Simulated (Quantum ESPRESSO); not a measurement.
**PdPt under changes of volume**

One of the cells (15.117 Å³/atom); the others are scaled copies at fixed shape and fractional positions:

```
Pt Pd
1.0
     1.38340    0.79871    4.56037
    -1.38340    0.79871    4.56037
     0.00000   -1.59741    4.56037
Pt Pd
1 1
Direct
  0.50000 0.50000 0.50000
  0.00000 0.00000 0.00000
```

The cell comes from a database or a generator and needn't be the stable form of this composition.

```yaml
Program: Quantum ESPRESSO 7.5
Functional: PBEsol
Potentials_or_basis: GBRV 1.5 PBEsol
Cutoff: 612 eV
Density_cutoff: 4898 eV
k_mesh: 11 × 11 × 11
Occupations: fermi-dirac, width 0.05 eV
Spin: no spin polarisation
```

```csv
volume (Å³/atom),energy over the lowest point (meV/atom),pressure (GPa)
14.210,16.68,10.0
14.512,2.96,4.0
14.814,0.00,-1.4
15.117,6.45,-6.0
15.419,21.20,-10.1
15.721,43.11,-13.6
16.024,?,?
```

Problem. What does the run at 16.024 Å³/atom give?

Solution. Energy over the lowest point 71.25 meV/atom; pressure -16.7 GPa.

Worked out: A Birch-Murnaghan fit of order 3 (a polynomial in V^(-2/3)) to the other rows has its minimum at 14.75 Å³/atom with B0 = V·E''(V) = 250 GPa and B' = 5.5 at fixed shape and positions, which overstates the stiffness. It gives 71.45 meV/atom at 16.024 Å³/atom, against the run's 71.25, and -dE/dV = -16.5 GPa, against -16.7.

Energies are extrapolated to zero smearing.

Timing: 7 timed runs behind this (PBEsol single point; inputs of 2 atoms) took 32 to 34 s of wall time each (median 34 s), on 2 MPI ranks of Intel Xeon 6975P-C (Granite Rapids). Launch command: `OMP_NUM_THREADS=1 mpirun -n 2 pw.x -nk 2 -in pw.in > pw.out`. The hosts were shared with other jobs, which can slow a run.
